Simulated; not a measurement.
# NaCrO2 (R-3m): equation of state

The task here is to estimate one member of a computed series from the others.

Program: an electronic-structure code. Level of theory: DFT PBE+U (U_eff = 3.7 eV on Cr 3d), scalar-relativistic, plane waves, PAW. These are calculated values, not measurements.

## Starting point

Symmetry: R-3m, No. 166, trigonal system. The conventional cell has a = 3.036 Å, b = 3.036 Å, c = 16.039 Å, α = 90.00°, β = 90.00°, γ = 120.00°. Na (site symmetry -3m) has 6 O at 2.39 Å as nearest neighbours. Cr (site symmetry -3m) is surrounded by 6 O at 2.04 Å. Around O (site symmetry 3m) lie 3 Cr at 2.04 Å and 3 Na at 2.39 Å.

As a file:

```
Na Cr O
1.0
     1.51811    0.87648    5.34641
    -1.51811    0.87648    5.34641
     0.00000   -1.75297    5.34641
Na Cr O
1 1 2
Direct
  0.50000 0.50000 0.50000
  0.00000 0.00000 0.00000
  0.26791 0.26791 0.26791
  0.73209 0.73209 0.73209
```

This cell comes from an earlier session at PBE+U (U_eff = 3.7 eV on Cr 3d): 10.671 Å³/atom at 0.00 GPa, on a 10×10×10 mesh.

Volume factors to run: 0.980, 1.020, 0.960, 1.040.

Set-up of the first run:

The input, input.yaml:

```yaml
crystal:
  lattice:
    - [1.5079236442, 0.8706001219, 5.3105225149]
    - [-1.5079236442, 0.8706001219, 5.3105225149]
    - [0.0, -1.7412002438, 5.3105225149]
  atoms:
    - { symbol: Na, position: [0.5, 0.5, 0.5] }
    - { symbol: Cr, position: [0.0, 0.0, 0.0], spin: 2.8 }
    - { symbol: O, position: [0.2679057491, 0.2679057491, 0.2679057491] }
    - { symbol: O, position: [0.7320942509, 0.7320942509, 0.7320942509] }
basis:
  ecutwfc: 420
  ecutrho_ratio: 4
kpoints:
  mp_grid: { grid: [10, 10, 10] }
hamiltonian:
  xc: pbe
  hubbard:
    sites:
      - { species: Cr, l: d, u_eff: 3.7, starting_ns: start.occupation_matrices }
    ns_hold: { iters: 6 }
scf:
  occupations: { method: gaussian, width: 0.05 }
  lower_state_search: "off"
output:
  forces: true
  stress: true
  eigenvalues: true
  populations: true
magnetization:
  spin_polarized: true
relax:
  f_tol: 0.01
  max_steps: 40
  cell: { stress_tol: 0.1, fix: [volume] }
```

start.occupation_matrices holds the open shells' occupation matrices from the neighbouring geometry.

Launch:

```
dft run input.yaml --threads 4 --pin off --max-ram 10240MiB --backend cpu --events-out ev --progress --plain --runs-dir out
```

Steps of the session up to this table: At 0.980 of the relaxed volume; At 1.020 of the relaxed volume; At 0.960 of the relaxed volume; At 1.040 of the relaxed volume.

One of the session's tables, all rows but one given; the rest of the session is left out.

It belongs to the step «Energy and pressure against volume». 

| volume (Å³/atom) | energy (meV/atom) | pressure (GPa) | gap (eV) | moment of atom 2 (μB) |
| --- | --- | --- | --- | --- |
| 10.244 | 6.74 | 5.26 | 2.98 | 2.52 |
| 10.457 | ? | ? | ? | ? |
| 10.671 | 0.00 | 0.00 | 2.88 | 2.55 |
| 10.884 | 1.54 | -2.23 | 2.83 | 2.56 |
| 11.098 | 5.83 | -4.22 | 2.78 | 2.57 |

Q: Estimate the row for volume (Å³/atom) = 10.457 from the others.

Worked estimate for «energy (meV/atom)». A straight line through the neighbours (10.244, 6.74) and (10.671, 0.00) gives 6.74 + (0.00 − 6.74) × (10.457 − 10.244) / (10.671 − 10.244) = 3.38; a parabola fitted to 3 rows on both sides gives 1.74.

The run gave: energy (meV/atom): 1.62; pressure (GPa): 2.48; gap (eV): 2.93; moment of atom 2 (μB): 2.53. In «energy (meV/atom)» the line misses by +1.76 and the parabola by +0.12.

Caveats from the session: Warnings in the runs' records: stability check not made.

Cost: 5 of the runs behind this (inputs of 4 atoms) took 40 to 52 s of wall time each (median 49 s), on 4 threads of Intel Xeon at 2.5 GHz (Skylake/Cascade Lake). The hosts were shared with other jobs. The program was a development build.
